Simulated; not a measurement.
# Relaxation of Sr₂N

All numbers below come from an electronic-structure code, DFT PBE, scalar-relativistic, plane waves, PAW. Settings: 420 eV cutoff, 12×12×2 k-mesh, Gaussian smearing of 0.10 eV, no spin polarisation.

What was changed: biaxial strain in the a-b plane, c and atoms relaxed: +1.0 %.

A cell with an odd number of electrons and no spin polarisation is a metal by construction and may be lower with spin.

Command:

```bash
dft run input.yaml --threads 1 --pin off --max-ram 1331MiB --backend cpu --events-out ev --progress --plain --runs-dir out
```

Input:

```yaml
crystal:
  lattice:
    - [3.8885002956, 0.0, 0.0]
    - [-1.9442501478, 3.3675400386, 0.0]
    - [0.0, 0.0, 20.794776036]
  atoms:
    - { symbol: Sr, position: [0.3333333333, 0.6666666667, 0.9344853968] }
    - { symbol: Sr, position: [0.0, 0.0, 0.7321812699] }
    - { symbol: Sr, position: [0.0, 0.0, 0.2678187301] }
    - { symbol: Sr, position: [0.6666666667, 0.3333333333, 0.0655146032] }
    - { symbol: Sr, position: [0.6666666667, 0.3333333333, 0.6011520635] }
    - { symbol: Sr, position: [0.3333333333, 0.6666666667, 0.3988479365] }
    - { symbol: "N", position: [0.0, 0.0, 0.0] }
    - { symbol: "N", position: [0.6666666667, 0.3333333333, 0.3333333333] }
    - { symbol: "N", position: [0.3333333333, 0.6666666667, 0.6666666667] }
basis:
  ecutwfc: 420
kpoints:
  mp_grid: { grid: [12, 12, 2] }
hamiltonian:
  xc: pbe
scf:
  occupations: { method: gaussian, width: 0.1 }
output:
  forces: true
  stress: true
  eigenvalues: true
relax:
  adjacent_minimum: "off"
  f_tol: 0.008
  max_steps: 40
  cell: { stress_tol: 0.015, fix: [a, b, gamma] }
```

F is the free energy. Steps run on the plane waves of an earlier cell, but the last one, and at times one on the way, on a freshly chosen basis, so a repeated geometry can differ a little in energy. The held parts of the cell keep their stress, so P needn't end at zero.

Steps:

```tsv
step	F − F(1) (eV)	largest force component (eV/Å)	V (Å³/atom)	P (GPa)
1	0.0000	0.012	30.256	-0.55
2	0.0043	0.108	30.472	-0.41
3	0.0000	0.007	30.347	-0.56
4	0.0001	0.000	30.377	-0.59
5	-0.0006	0.000	30.377	-0.58
```

Relaxed structure:

```yaml
crystal:
  lattice:
    - [3.88850, 0.00000, 0.00000]
    - [-1.94425, 3.36754, 0.00000]
    - [0.00000, 0.00000, 20.87785]
  atoms:
    - { symbol: Sr, position: [0.33333, 0.66667, 0.93474] }
    - { symbol: Sr, position: [0.00000, 0.00000, 0.73193] }
    - { symbol: Sr, position: [0.00000, 0.00000, 0.26807] }
    - { symbol: Sr, position: [0.66667, 0.33333, 0.06526] }
    - { symbol: Sr, position: [0.66667, 0.33333, 0.60140] }
    - { symbol: Sr, position: [0.33333, 0.66667, 0.39860] }
    - { symbol: N, position: [0.00000, 0.00000, 0.00000] }
    - { symbol: N, position: [0.66667, 0.33333, 0.33333] }
    - { symbol: N, position: [0.33333, 0.66667, 0.66667] }
```

It takes space group R-3m (No. 166, trigonal). Conventional cell: a = 3.889 Å, b = 3.889 Å, c = 20.878 Å, α = 90.00°, β = 90.00°, γ = 120.00°. Sr (site symmetry 3m) has 3 N at 2.63 Å as nearest neighbours. N (site symmetry -3m) is surrounded by 6 Sr at 2.63 Å.

The run converged. The run took of the order of 90 core-seconds.